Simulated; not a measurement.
Input and command of a plane-wave DFT calculation:

```yaml
crystal:
  lattice:
    - [3.9740030242, 0.0, 0.0]
    - [-1.9870015121, 3.4415875737, 0.0]
    - [0.0, 0.0, 4.90425882]
  atoms:
    - { symbol: Al, position: [0.33333333, 0.66666667, 0.18987406] }
    - { symbol: Al, position: [0.66666667, 0.33333333, 0.81012594] }
    - { symbol: Ni, position: [0.33333333, 0.66666667, 0.68511004] }
    - { symbol: Ni, position: [0.66666667, 0.33333333, 0.31488996] }
    - { symbol: Ni, position: [0.0, 0.0, 0.5] }
    - { symbol: Ni, position: [0.0, 0.0, 0.0] }
basis:
  ecutwfc: 420
kpoints:
  mp_grid: { grid: [12, 12, 8] }
hamiltonian:
  xc: pbe
scf:
  occupations: { method: gaussian, width: 0.1 }
output:
  forces: true
  stress: true
  eigenvalues: true
  populations: true
  write_density: true
  write_potential: true
  elf: true
  volumetric_format: npy
```

```bash
dft run input.yaml --threads 1 --pin off --max-ram 2560MiB --backend cpu --events-out ev --progress --plain --runs-dir out
```

Processor: Intel(R) Xeon(R) 6975P-C (Granite Rapids), 1 thread, on a host shared with other jobs.

Task: How long does it run, and how much memory does it take?

Result: About 13 s on 1 thread of Intel(R) Xeon(R) 6975P-C (Granite Rapids) (shared host), peak memory 0.59 GiB. It solves 47 bands at 131 k points (the mesh reduced by the symmetry that the task leaves, which can be less than the crystal's) with about 1337 plane waves, in 7 SCF iterations.
